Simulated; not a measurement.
# In2Si2O7 from LDA upwards

The starting cell is an entry of the Crystallography Open Database, a measured cell (2000, 300 K):

```xyz
11
Lattice="3.3130 -4.3020 0.0000 3.3130 4.3020 0.0000 -1.0540 0.0000 4.5875" Properties=species:S:1:pos:R:3 pbc="T T T"
In    3.3130   -1.6545    0.0000
In    3.3130    1.6545    0.0000
Si    1.0274    0.0000    1.8813
Si    4.5445    0.0000    2.7061
O    -0.5270    0.0000    2.2937
O     1.8290    0.0000    3.2924
O     3.7430    0.0000    1.2950
O     1.3257    1.3457    1.0014
O     4.2463    1.3457    3.5860
O     4.2463   -1.3457    3.5860
O     1.3257   -1.3457    1.0014
```

Atoms and cell were relaxed at zero pressure with plane-wave PAW DFT (one set of PAW datasets, made under PBE, for all functionals; 420 eV, r2SCAN 500 eV; 4×4×4 Γ-centred mesh, fermi-dirac occupations of width 0.020 eV; no spin polarisation, no spin-orbit coupling, no dispersion correction), keeping the symmetry (C2/m, No. 12).

Task: What cells and energies do LDA, PBEsol, PBE, r2SCAN give?

Result: The relaxed conventional cells:

```
functional  a (Å)  b (Å)  c (Å)   β (°)  volume (Å³/atom)  formation energy (eV/atom)
       LDA  6.565  8.556  4.687  102.52             11.68                      -2.577
    PBEsol  6.632  8.649  4.726  102.66             12.02                      -2.314
       PBE  6.719  8.746  4.763  102.95             12.40                      -2.222
    r2SCAN  6.652  8.635  4.711  102.83             11.99                      -2.507
 the entry  6.626  8.604  4.707  102.94             11.89                           –
```

LDA gives the smallest volume and PBE the largest, 6.1 % more, the usual order, since LDA overbinds and PBE's gradient terms loosen the lattice. Against the entry's volume: LDA -1.7 %, PBEsol +1.1 %, PBE +4.3 %, r2SCAN +0.9 %; r2SCAN and PBEsol come about as near. The formation energies span 0.36 eV an atom, lowest under LDA.

Caveats: each relaxation keeps the start's symmetry, so a distorted cell may lie lower; computed cells are at 0 K with fixed nuclei, while the entry holds thermal expansion, often some tenths of a per cent in volume and more in soft crystals; formation energies are at zero smearing against the elements' usual phases under the same functional, gases as free molecules, uncorrected.

Cost: 5 timed runs behind this (inputs of 11 atoms) took 19 to 45 s of wall time each (median 23 s), on 4 threads of Intel Xeon Platinum 8375C (Ice Lake). Launch command: `dft run input.yaml --threads 4 --pin off --max-ram 10240MiB --backend cpu --events-out ev --progress --plain --runs-dir out`. The hosts were shared, and the program was a development build.
